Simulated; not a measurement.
**WO3: a relaxation**

Aim: relax the cell and atoms of WO3.

Computed with an electronic-structure code (DFT PBEsol, scalar-relativistic, plane waves, PAW, unless a step's input says otherwise).

## Step 1: Starting point

Symmetry: P4/nmm, No. 129, tetragonal system. Conventional cell: a = 5.303 Å, b = 5.303 Å, c = 3.935 Å, α = 90.00°, β = 90.00°, γ = 90.00°. Around W (site symmetry 4mm) lie 6 O at 1.73 to 2.21 Å. Around O (site symmetry 2/m) lie 2 W at 1.89 Å. O (site symmetry 4mm) is surrounded by 2 W at 1.73 to 2.21 Å.

As a file:

```xyz
8
Lattice="5.3031 0.0000 0.0000 0.0000 5.3031 0.0000 0.0000 0.0000 3.9348" Properties=species:S:1:pos:R:3 pbc="T T T"
W     2.6515    0.0000    3.6735
W     0.0000    2.6515    0.2613
O     1.3258    3.9773    0.0000
O     3.9773    3.9773    0.0000
O     3.9773    1.3258    0.0000
O     1.3258    1.3258    0.0000
O     2.6515    0.0000    1.9438
O     0.0000    2.6515    1.9910
```

The structure comes from the Crystallography Open Database.

(A quick probe on a coarse mesh, which set the mesh and smearing, is not shown.)

## Step 3: Coarse relaxation

Contents of input.yaml:

```yaml
crystal:
  lattice:
    - [5.3031, 0.0, 0.0]
    - [0.0, 5.3031, 0.0]
    - [0.0, 0.0, 3.9348]
  atoms:
    - { symbol: W, position: [0.5, 0.0, 0.9336] }
    - { symbol: W, position: [0.0, 0.5, 0.0664] }
    - { symbol: O, position: [0.25, 0.75, 0.0] }
    - { symbol: O, position: [0.75, 0.75, 0.0] }
    - { symbol: O, position: [0.75, 0.25, 0.0] }
    - { symbol: O, position: [0.25, 0.25, 0.0] }
    - { symbol: O, position: [0.5, 0.0, 0.494] }
    - { symbol: O, position: [0.0, 0.5, 0.506] }
basis:
  ecutwfc: 420
kpoints:
  mp_grid: { grid: [4, 4, 6] }
hamiltonian:
  xc: pbesol
scf:
  occupations: { method: gaussian, width: 0.1 }
output:
  forces: true
  stress: true
  eigenvalues: true
relax:
  adjacent_minimum: "off"
  f_tol: 0.05
  max_steps: 80
  cell: { stress_tol: 0.5 }
```

Command:

```bash
dft run input.yaml --threads 4 --pin off --max-ram 9216MiB --backend cpu --events-out ev --progress --plain --runs-dir out
```

Further runs follow: full relaxation.

Before running it: what results should come out? Wanted: relaxed cell; volume; formation energy; gap on the mesh.

As calculated:

```
                                                               quantity                                                                      value
                                                           relaxed cell  a = 5.315 Å, b = 5.315 Å, c = 3.933 Å, α = 90.00°, β = 90.00°, γ = 90.00°
                                                   space group (0.01 Å)                                                           P4/nmm (No. 129)
                                                                 volume                                                              13.89 Å³/atom
formation energy (elements from runs with the same settings, not shown)                                                              -2.20 eV/atom
                                                        gap on the mesh                                                                    0.57 eV
```

**Reading.** The volume hardly moved (+0.4 %). Spin-orbit coupling is left out, which matters for the bands of W.

These are semilocal Kohn-Sham gaps, which aren't the measured quantity. Such gaps usually fall short of the measured ones.
